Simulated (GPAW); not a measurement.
Runs of GPAW 26.7.0 on NbB2. Symmetry: P6/mmm, No. 191, hexagonal system. The conventional cell has a = 3.086 Å, b = 3.086 Å, c = 3.306 Å, α = 90.00°, β = 90.00°, γ = 120.00°. Nb (site symmetry 6/mmm) is surrounded by 12 B at 2.43 Å. Around B (site symmetry -6m2) lie 3 B at 1.78 Å. 

```tsv
task	level	potentials or basis	cell	k mesh	cutoff (eV)	maxiter	optimizer	fmax	max steps	convergence	gap on the mesh (eV)	pressure (GPa)	relaxed volume (Å³/atom)
relaxation of cell and atoms	PBEsol+D3(BJ)	PAW data sets generated in the run's folder for this functional, pw	relaxed	7 × 7 × 6	800	150	BFGS	0.02 eV/Å	60	density=1e-05 forces=0.0001	none	-0.2	(a)
relaxation of cell and atoms	PBEsol+D3	PAW data sets generated in the run's folder for this functional, pw	relaxed	7 × 7 × 6	800	150	BFGS	0.02 eV/Å	60	density=1e-05 forces=0.0001	none	0.1	8.91
relaxation of cell and atoms	PBEsol+D3(BJ)+ATM	PAW data sets generated in the run's folder for this functional, pw	relaxed	7 × 7 × 6	800	150	BFGS	0.02 eV/Å	60	density=1e-05 forces=0.0001	none	-0.1	8.91
single point	PBE	GPAW PAW data sets (gpaw-data 1.2.1), pw	as given	8 × 8 × 7	600	120	-	-	-	default	none	5.2	-
relaxation of cell and atoms	PBEsol+D4	PAW data sets generated in the run's folder for this functional, pw	relaxed	7 × 7 × 6	800	150	BFGS	0.02 eV/Å	60	density=1e-05 forces=0.0001	none	0.0	8.94
relaxation of cell and atoms	PBEsol	PAW data sets generated in the run's folder for this functional, pw	relaxed	7 × 7 × 6	800	150	BFGS	0.02 eV/Å	60	density=1e-05 forces=0.0001	none	0.1	9.07
```

Alike in all rows: no spin polarisation; smearing fermi-dirac 0.05 eV.

Q: Estimate the missing entries.

A: (a) 8.86.

Caveats: the real-space grid changes only in steps as the cell moves (some runs); pairwise dispersion overbinds metals, which lowers pressure and volume (some runs); the cutoff is short for stress and forces, so pressures can be off by a GPa or more (some runs).

A k mesh can miss the band edges, and the runs leave out spin-orbit coupling on Nb.

A gap of «none» marks a metal or a gap under the smearing width.

Cost: 6 timed runs behind this (inputs of 3 atoms) took 16 s to 2.8 min of wall time each (median 73 s), on one thread of Arm Neoverse V1. For example: PBE single point, 16 s; PBEsol cell relaxation, 55 s; PBEsol+D3 cell relaxation, 56 s; PBEsol+D3(BJ) cell relaxation, 89 s; PBEsol+D4 cell relaxation, 2.8 min. Each time covers all that its run computed. The hosts were shared with other jobs, which can slow a run.
